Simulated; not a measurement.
**CsLiZnS2: what symmetry allows forces and stress to be**

```
Cs Li Zn S
1.0
    -2.00507    2.00507    6.79694
     2.00507   -2.00507    6.79694
     2.00507    2.00507   -6.79694
Cs Li Zn S
1 1 1 2
Direct
  0.00000 0.00000 0.00000
  0.25000 0.75000 0.50000
  0.75000 0.25000 0.50000
  0.64160 0.64160 0.00000
  0.35840 0.35840 0.00000
```

These are results of DFT PBE, scalar-relativistic, plane waves, PAW, not measurements.

Cutoff 420 eV; k points 10×10×10 on the computed 5-atom cell (Γ-centred); Gaussian smearing, width 0.02 eV; no spin polarisation.

This distorted cell has space group I-4m2, with 8 operations.

Task: Without a calculation: in which directions can each atom feel a force?

Result: A force must be left unchanged by every operation that keeps its atom in place, so it lies in the space that those operations leave fixed. Atoms that the group maps onto each other feel forces of one size.
| atom | site symmetry | operations at the site | equivalent to atom | allowed force (Cartesian) |
| --- | --- | --- | --- | --- |
| Cs1 | -4m2 | 8 | 1 | none |
| Li2 | -4m2 | 8 | 2 | none |
| Zn3 | -4m2 | 8 | 3 | none |
| S4 | 2mm. | 4 | 4 | along (0.00, 0.00, 1.00) |
| S5 | 2mm. | 4 | 4 | along (0.00, 0.00, 1.00) |

That leaves 1 independent force component of 15. A relaxation in this cell that keeps the symmetry moves the atoms in these directions alone.

Task: And the stress tensor?

Result: It must be invariant under the point group, which leaves 2 independent components: yz, xz, xy vanish; xx = yy.

Task: Do the computed values obey this?

Result: Yes. Forces (eV/Å):
```
Cs1  0.000  0.000  0.000
Li2  0.000  0.000  0.000
Zn3  0.000  0.000  0.000
S4   0.000  0.000  1.397
S5   0.000  0.000 -1.397
```

Stress (GPa, compression positive, xx yy zz yz xz xy): 1.18 1.18 0.06 0.00 0.00 0.00. The program imposes the same operations on density, forces and stress, so this confirms the analysis and is no independent test of the calculation.

The PBE single point behind this (5 atoms in its input) took 21 s of wall time on one thread (processor not recorded). The program was a development build.
